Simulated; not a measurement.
## NaFeO2-type NaGdS₂

**The experiment.** The Crystallography Open Database holds a measured cell of trigonal NaGdS2 (space group R-3m) at 293 K (2022, doi:10.1021/acs.chemmater.1c04105): a, c = 4.013, 19.919 Å, 23.16 Å³/atom.

The computed numbers are results of PBE, scalar-relativistic (collinear spin) in a plane-wave PAW code at 420 eV, Γ-centred 10×10×10 mesh, 0.05 eV Gaussian smearing. The datasets are the program's generated set soft_2.

```xyz
4
Lattice="2.0178 1.1650 6.6747 -2.0178 1.1650 6.6747 0.0000 -2.3299 6.6747" Properties=species:S:1:pos:R:3 pbc="T T T"
Na    0.0000    0.0000   10.0121
Gd    0.0000    0.0000    0.0000
S     0.0000    0.0000    5.1534
S     0.0000    0.0000   14.8708
```

The start was a prototype's sites filled with these elements; the Crystallography Open Database holds the compound in this structure.

Magnetic state: ferromagnetic, site spin moments Gd 6.90 μB.

The geometry was relaxed with PBE and stays fixed; the gap of the first row includes a band path, the others are on their meshes. A negative pressure means that the level wants a smaller cell.

```tsv
level	k-mesh	gap (eV)	P (GPa)	largest spin moment (μB)	f electrons (Löwdin)	rough cost (core-min)
PBE	10×10×10	1.75	0.0	6.90	7.13	–
```

One more run on this cell gave a gap of 1.56 eV, a pressure of -4.3 GPa, a largest spin moment of 6.88 μB. Which level was it?
A. PBEsol (10×10×10)
B. r²SCAN (10×10×10, 500 eV)
C. LDA (10×10×10)

C.

One more run on this cell gave a gap of 2.36 eV, a pressure of -0.6 GPa, a largest spin moment of 6.97 μB. Which level was it?
A. LDA (10×10×10)
B. PBEsol (10×10×10)
C. r²SCAN (10×10×10, 500 eV)

C.

The levels offered and not asked for:
```
 level    k-mesh  gap (eV)  P (GPa)  largest spin moment (μB)  f electrons (Löwdin)  rough cost (core-min)
PBEsol  10×10×10      1.72     -2.3                      6.89                  7.13                      –
```

**Why the levels differ.**

To first order a pressure P at this geometry moves the equilibrium volume by ΔV/V ≈ P/B0, with B0 = 42 GPa from PBE's equation of state: r²SCAN −0.59/42.2 = −1.4 %, about 23.2 Å³/atom; PBEsol −2.35/42.2 = −5.6 %, about 22.2 Å³/atom; LDA −4.32/42.2 = −10.2 %, about 21.1 Å³/atom (from 23.54). These are estimates, not relaxations, and those over 6 % overshoot where the cell shrinks, since it stiffens.

The database's cell has 23.16 Å³/atom; among these estimates r²SCAN comes closest.

The pressures rise from LDA over PBEsol to PBE. The gradient terms favour an uneven density and so weaken the binding; PBEsol's are smaller than PBE's, and LDA has none.

**Comparison.** The computed cell (4.036, 20.024 Å, 23.54 Å³/atom) differs from the database's by +1.6 % in volume, about +0.5 % in length. PBE usually overestimates volumes by a few per cent. The static lattice also lacks zero-point motion and thermal expansion, roughly 1.2 to 3.1 % in volume at 293 K by Grüneisen's rule, γ·3k_BT/(B0·V0) with γ of 1 to 2.5, so its own overestimate is larger than the figure.

No row holds spin–orbit coupling, which matters for elements this heavy.

Semilocal functionals without a U place occupied f levels too high and empty ones too low, so gaps that touch them come out too small. The run wasn't fully tested for a lower electronic state.

Levels after the first row that show no cost went on from its state.

Pressures are a third of the stress tensor's trace; costs are rough, on shared cores (Arm Neoverse N1).
